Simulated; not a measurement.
Straining HfCo

All numbers below come from DFT r2SCAN, scalar-relativistic, plane waves, PAW. (500 eV cutoff, 16×16×16 k-mesh, Gaussian smearing of 0.10 eV, collinear spin)

The relaxed crystal:

```yaml
crystal:
  lattice:
    - [3.16834, 0.00000, 0.00000]
    - [0.00000, 3.16834, 0.00000]
    - [0.00000, 0.00000, 3.16834]
  atoms:
    - { symbol: Hf, position: [0.50000, 0.50000, 0.50000] }
    - { symbol: Co, position: [0.00000, 0.00000, 0.00000] }
```

Deformation: biaxial strain in the a-b plane, with the length and tilt of c and the atoms relaxed, all within the symmetry that the strain leaves. Energies are extrapolated to zero smearing. On this cell's mesh the reference holds a stress of up to 0.17 GPa.

With moments and this functional the run may sit in a state above the lowest one. Spin-orbit coupling is left out, which matters for the bands and energies of heavy elements.

Give the structure at +2.0 %.

```yaml
crystal:
  lattice:
    - [3.23171, 0.00000, 0.00000]
    - [0.00000, 3.23171, 0.00000]
    - [0.00000, 0.00000, 3.12798]
  atoms:
    - { symbol: Hf, position: [0.50000, 0.50000, 0.50000] }
    - { symbol: Co, position: [0.00000, 0.00000, 0.00000] }
```
Space group P4/mmm (123), 11.2 meV/atom over the relaxed crystal.

Wall time of the runs with 2 atoms in the input, where recorded: r2SCAN single point, 82 s; r2SCAN cell relaxation (2 runs), 9.2 to 9.7 min each. They ran on one thread of Arm Neoverse V1. Each time covers all that its run computed. The hosts were shared with other jobs. The program was a development build.
